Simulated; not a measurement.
# FeCo (Pm-3m): relaxations under a series of pressures in Python

How does FeCo (Pm-3m) give way under pressure? Wanted for FeCo (Pm-3m): relaxations under a series of pressures.

Program: an electronic-structure code, driven from Python. Level of theory: DFT PBE, plane waves, PAW. These are calculated values, not measurements.

**1. Starting point**

Symmetry: Pm-3m, No. 221, cubic system. Conventional cell: a = 2.857 Å, b = 2.857 Å, c = 2.857 Å, α = 90.00°, β = 90.00°, γ = 90.00°. Fe (site symmetry m-3m) is surrounded by 8 Co at 2.47 Å. Co (site symmetry m-3m) is surrounded by 8 Fe at 2.47 Å.

No structure file is read: the coordinates are typed or built in the script.

**2. The code**

Input file feco.py:

```python
"""Cell of FeCo under pressure."""

import dft as az
import numpy as np

def edges_and_angles(cell):
    cell = np.asarray(cell)
    a, b, c = np.linalg.norm(cell, axis=1)
    cosines = cell[1] @ cell[2] / (b * c), cell[0] @ cell[2] / (a * c), cell[0] @ cell[1] / (a * b)
    return (a, b, c, *np.degrees(np.arccos(cosines)))


def main() -> None:
    vectors = np.array([
        [2.857, 0.0, 0.0],
        [0.0, 2.857, 0.0],
        [0.0, 0.0, 2.857],
    ])
    xtal = (
        az.Lattice.of(vectors)
        .atom("Fe", [0.5, 0.5, 0.5])
        .atom("Co", [0.0, 0.0, 0.0])
        .moments(Fe=3.5, Co=2.5)
    )

    calc = xtal.calculation()
    calc = calc.functional(az.Functional.PBE)
    calc = calc.pseudopotentials("paw").basis(450)
    calc = calc.kpoints(7, center="gamma")
    calc = calc.occupations("fermi_dirac")
    calc = calc.spin("collinear")

    # H = F + PV, with 1 GPa A^3 = 1/160.21766 eV
    rows = []
    for pressure in [0, 2, 4, 6, 8]:
        out = calc.relax(cell=True, pressure=pressure, force_tolerance=0.05).run(threads=1)
        cell = out.lattice.cell_ang
        n_atoms = len(out.lattice.sites)
        volume = abs(np.linalg.det(cell)) / n_atoms
        enthalpy = out.report["free_energy_ev"] / n_atoms + pressure * volume / 160.21766
        rows.append((pressure, volume, enthalpy, *edges_and_angles(cell)))
        print(f"{pressure} GPa done: {volume:.4f} A^3/atom")

    print(" P (GPa)  V (A^3/atom)  H (eV/atom)     a       b       c")
    for row in rows:
        print("{:8.1f} {:12.4f} {:14.5f} {:7.4f} {:7.4f} {:7.4f}".format(*row[:6]))
    p, v = np.array([row[0] for row in rows], float), np.array([row[1] for row in rows])
    print("mean bulk modulus between rows (GPa):", np.round(-np.diff(p) / np.diff(np.log(v)), 1))


if __name__ == "__main__":
    main()
```

**3. The input behind the calls**

The engine receives this input (first run):

```yaml
crystal:
  lattice:
    - [2.857, 0.0, 0.0]
    - [0.0, 2.857, 0.0]
    - [0.0, 0.0, 2.857]
  atoms:
    - { symbol: Fe, position: [0.5, 0.5, 0.5] }
    - { symbol: Co, position: [0.0, 0.0, 0.0] }
basis:
  ecutwfc: 450.0
kpoints:
  mp_grid:
    grid: [7, 7, 7]
    shift: [0.0, 0.0, 0.0]
hamiltonian:
  xc: pbe
  pseudopotentials:
    kind: paw
magnetization:
  spin_polarized: true
  per_species:
    Co: 2.5
    Fe: 3.5
scf:
  occupations:
    method: fermi_dirac
relax:
  f_tol: 0.05
  cell:
    p_target: 0.0
```

**4. Running it**

Started as:

```console
python feco.py
```

Output:

```text
0 GPa done: 11.4977 A^3/atom
2 GPa done: 11.3832 A^3/atom
4 GPa done: 11.2727 A^3/atom
6 GPa done: 11.1670 A^3/atom
8 GPa done: 11.0653 A^3/atom
 P (GPa)  V (A^3/atom)  H (eV/atom)     a       b       c
     0.0      11.4977    -4803.40002  2.8437  2.8437  2.8437
     2.0      11.3832    -4803.25720  2.8342  2.8342  2.8342
     4.0      11.2727    -4803.11580  2.8250  2.8250  2.8250
     6.0      11.1670    -4802.97574  2.8161  2.8161  2.8161
     8.0      11.0653    -4802.83695  2.8076  2.8076  2.8076
mean bulk modulus between rows (GPa): [199.7 205.  212.3 218.7]
```

Run time: 46 s. Hardware: 1 thread of Arm Neoverse V2, shared host; peak memory 0.39 GiB.

**5. The engine's runs**

One row for each of the 5 runs:

| run | pressure asked (GPa) | energy from run 1 (meV/atom) | final volume (Å³/atom) | pressure (GPa) | moment (μB/cell) | SCF cycles in all | CPU time (s) |
| --- | --- | --- | --- | --- | --- | --- | --- |
| 1 | 0 | 0.00 | 11.50 | 0.03 | 4.49 | 38 | 7.1 |
| 2 | 2 | 0.72 | 11.38 | 2.01 | 4.48 | 48 | 9.1 |
| 3 | 4 | 2.79 | 11.27 | 4.01 | 4.46 | 47 | 9.4 |
| 4 | 6 | 6.09 | 11.17 | 6.01 | 4.44 | 49 | 9.6 |
| 5 | 8 | 10.55 | 11.07 | 8.02 | 4.43 | 51 | 9.8 |

Energies are free energies F = E - TS of the smeared occupations. 

**6. The relaxation of run 1, step by step**

Step by step:

| step | E - E(step 1) (eV/cell) | largest force component (eV/Å) | pressure (GPa) | volume (Å³) |
| --- | --- | --- | --- | --- |
| 1 | 0.0000 | 0.0000 | -2.61 | 23.32 |
| 2 | -0.0025 | 0.0000 | -0.99 | 23.12 |
| 3 | -0.0030 | 0.0000 | 0.02 | 23.00 |
| 4 | -0.0026 | 0.0000 | 0.03 | 23.00 |

Step 1 is the start. Step 4 repeats the geometry before it on a plane-wave basis chosen anew for that cell, so its energy need not be comparable with the rows above.

«Before» is this run's own start.

|  | before | after | change |
| --- | --- | --- | --- |
| a (Å) | 2.857 | 2.844 | -0.5 % |
| b (Å) | 2.857 | 2.844 | -0.5 % |
| c (Å) | 2.857 | 2.844 | -0.5 % |
| volume (Å³/atom) | 11.66 | 11.50 | -1.4 % |
| shortest distance (Å) | 2.474 | 2.463 | -0.5 % |
| space group (0.01 Å) | Pm-3m | Pm-3m | same |

The run keeps the 48 symmetry operations of the start, so it could not have lowered the symmetry.

**7. How the relaxation of run 5 went**

The steps of the relaxation:

```
step  energy from step 1 (eV/cell)  largest force component (eV/Å)  pressure (GPa)  volume (Å³)
   1                        0.0000                          0.0000           -2.61        23.32
   2                        0.0032                          0.0000            4.36        22.51
   3                        0.0186                          0.0000            8.27        22.10
   4                        0.0172                          0.0000            8.00        22.13
   5                        0.0185                          0.0000            8.02        22.13
```

Step 1 is the start. Step 5 repeats the geometry before it on a plane-wave basis chosen anew for that cell, so its energy need not be comparable with the rows above.

«Before» is this run's own start.

|  | before | after | change |
| --- | --- | --- | --- |
| a (Å) | 2.857 | 2.808 | -1.7 % |
| b (Å) | 2.857 | 2.808 | -1.7 % |
| c (Å) | 2.857 | 2.808 | -1.7 % |
| volume (Å³/atom) | 11.66 | 11.07 | -5.1 % |
| shortest distance (Å) | 2.474 | 2.431 | -1.7 % |
| space group (0.01 Å) | Pm-3m | Pm-3m | same |

Forces and stress were held to the start's 48 operations: a distortion of lower symmetry was not tested.

Under a set pressure the enthalpy E + pV is minimised, so E itself may rise.

**8. Results**

| quantity | value |
| --- | --- |
| bulk modulus between neighbouring pressures | 199.7 to 218.7 GPa |
| runs compared | 5 |
| range of energy | 10.55 meV/atom |

**Reading.** The crystal stiffens as it is compressed. The volume falls from 11.50 Å³ an atom at 0 GPa to 11.07 at 8 GPa, by 3.8 %. Between 0 and 2 GPa, -V dP/dV is about 200 GPa, a mean over that step. In run 1, the volume shrank by 1.4 % over 2 moves, and the space group stayed Pm-3m. In run 5, the volume shrank by 5.1 % over 3 moves under the 8 GPa asked, and the space group stayed Pm-3m. Caveats:
- At a fixed pressure a relaxation lowers the enthalpy F + PV, while F alone can rise.
- The mesh is modest for a metal, so energies can be off by several to tens of meV an atom and pressures by half a GPa or more; differences at equal mesh fare better.
- Symmetry holds the cell in this phase, so another phase that may be stable under pressure is not reached.
